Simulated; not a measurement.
Quadrupolar parameters in WO₃

The cell is a Materials Project structure (computed, not necessarily an observed phase).

```cif
data_WO3
_symmetry_space_group_name_H-M 'P4/ncc:1'
_symmetry_Int_Tables_number 130
_cell_length_a 5.2366
_cell_length_b 5.2366
_cell_length_c 7.8992
_cell_angle_alpha 90.000
_cell_angle_beta 90.000
_cell_angle_gamma 90.000
loop_
_atom_site_label
_atom_site_type_symbol
_atom_site_symmetry_multiplicity
_atom_site_Wyckoff_symbol
_atom_site_fract_x
_atom_site_fract_y
_atom_site_fract_z
W W 4 c 0.0000 0.5000 0.2167
O5 O 8 f 0.2970 0.2970 0.7500
O13 O 4 c 0.0000 0.5000 0.9942
```

One atom of each set is listed.

The numbers come from a DFT calculation (PBE, plane waves and PAW, with spin–orbit coupling, 420 eV cutoff, Γ-centred 4×4×3 k-points, Fermi–Dirac smearing 0.02 eV).

Conventions: |V_zz| ≥ |V_yy| ≥ |V_xx|, η = (V_xx − V_yy)/V_zz, C_Q = eQV_zz/h.

¹⁷O: I = 5/2, Q = -25.58 mb. Nuclear quadrupole moments: year-2017 set (Pyykkö).

```tsv
site	atoms	first shell	V_xx, V_yy, V_zz (10²¹ V/m²)	η	C_Q (MHz)
W	4	6 O at 1.76–2.19 Å	-8.97, -8.97, 17.94	0.00	–
O5	8	2 W at 1.90 Å, angle 159°	-1.25, -3.33, 4.59	0.45	-2.84
O13	4	2 W at 1.76–2.19 Å, angle 180°	-0.91, -0.91, 1.83	0.00	-1.13
```

An axis of threefold or higher order runs through W and O13, so V_zz lies along it and η is zero.

W has no stable isotope with a ground-state quadrupole moment in the table, so no C_Q is given.

The run took 2.8 min of wall time (2.8 min of CPU time) and 1.2 GiB at its peak, on 1 thread of Arm Neoverse V1 (aarch64; 8 cores open to the job, memory cap 2.5 GiB, no GPU), a shared host with a load of 0.2 a core.
